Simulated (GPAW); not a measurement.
NaCl:

```xyz
2
Lattice="3.5022 0.0000 0.0000 0.0000 3.5022 0.0000 0.0000 0.0000 3.5022" Properties=species:S:1:pos:R:3 pbc="T T T"
Cl    1.7511    1.7511    1.7511
Na    0.0000    0.0000    0.0000
```

Measurements of this composition are mostly on another form, of space group No. 225.

```yaml
Program: GPAW 26.7.0
Task: relaxation of cell and atoms
Functional: revPBE
Potentials_or_basis: the program's PAW data sets (release 1.2.1) made for this functional
Cutoff: 800 eV
Basis: pw
k_mesh: 8 × 8 × 8
Occupations: fermi-dirac, width 0.05 eV
Spin: no spin polarisation
```

At the start: pressure 1.7 GPa; volume 21.48 Å³/atom.

Question: How do energy, volume and symmetry change on relaxing?

Answer: Over 3 steps the energy falls by 7.7 meV/atom and the volume is 22.89 Å³/atom (+6.6 %); space group Pm-3m (No. 221, to 0.05 Å).

The path:
```csv
step,energy change (eV),largest force (eV/Å),pressure (GPa),volume (Å³)
1,0.0000,0.0000,1.70,42.96
2,-0.0022,0.0000,1.56,43.17
3,-0.0155,0.0000,0.11,45.77
```

Final structure:
```cif
data_structure
_symmetry_space_group_name_H-M 'P 1'
_symmetry_Int_Tables_number 1
_cell_length_a 3.5772
_cell_length_b 3.5772
_cell_length_c 3.5772
_cell_angle_alpha 90.000
_cell_angle_beta 90.000
_cell_angle_gamma 90.000
_cell_volume 45.77
loop_
_atom_site_label
_atom_site_type_symbol
_atom_site_fract_x
_atom_site_fract_y
_atom_site_fract_z
_atom_site_occupancy
Cl1 Cl 0.50000 0.50000 0.50000 1
Na1 Na 0.00000 0.00000 0.00000 1
```

Caveat: the real-space grid changes only in steps as the cell moves.

Timing: the revPBE cell relaxation behind this (2 atoms in its input) took 51 s of wall time on one thread of Arm Neoverse V1. The host was shared with other jobs.
